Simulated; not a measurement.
## TeH2O4 — 2H nuclear quadrupole resonance

Cell: a Materials Project structure (computed, not necessarily an observed phase), taken as it stands.

```cif
data_TeH2O4
_symmetry_space_group_name_H-M 'Pc'
_symmetry_Int_Tables_number 7
_cell_length_a 5.9490
_cell_length_b 4.9704
_cell_length_c 5.2657
_cell_angle_alpha 90.000
_cell_angle_beta 112.278
_cell_angle_gamma 90.000
loop_
_atom_site_label
_atom_site_type_symbol
_atom_site_symmetry_multiplicity
_atom_site_Wyckoff_symbol
_atom_site_fract_x
_atom_site_fract_y
_atom_site_fract_z
Te Te 2 a 0.0020 0.2505 0.4749
H3 H 2 a 0.6208 0.0733 0.4949
H4 H 2 a 0.3808 0.5145 0.2481
O7 O 2 a 0.6693 0.1188 0.3394
O8 O 2 a 0.3321 0.6161 0.0736
O11 O 2 a 0.1120 0.9377 0.3257
O12 O 2 a 0.8949 0.4320 0.1211
```

One atom of each set is listed.

Level of theory: DFT, PBE, plane waves and PAW, scalar-relativistic, 420 eV cutoff, Γ-centred 4×5×5 k-points, Fermi–Dirac smearing 0.02 eV.

2H: I = 1, Q = 2.858 mb (year-2017 value). Static lattice, zero field.

Question: At which frequencies do the 2H NQR lines lie?

Answer: For I = 1 the lines are ν± = (3/4)|C_Q|(1 ± η/3) and ν₀ = |C_Q|η/2.

```
site  atoms  V_zz (10²¹ V/m²)  C_Q (MHz)     η  line frequencies (MHz)
  H3      2              3.38      0.233  0.13    0.0151, 0.167, 0.183
  H4      2              3.42      0.236  0.12    0.0140, 0.170, 0.184
```

At H3 and H4 V_zz points along its bond to O (within 2°) in each case.

Hardware: 1 thread of AMD EPYC 9R45 (Zen 5) (x86_64; 90 cores open to the job, memory cap 2.5 GiB, no GPU), a shared host with a load of 0.5 a core. Wall time 17 s, CPU time 17 s, peak memory 0.61 GiB.
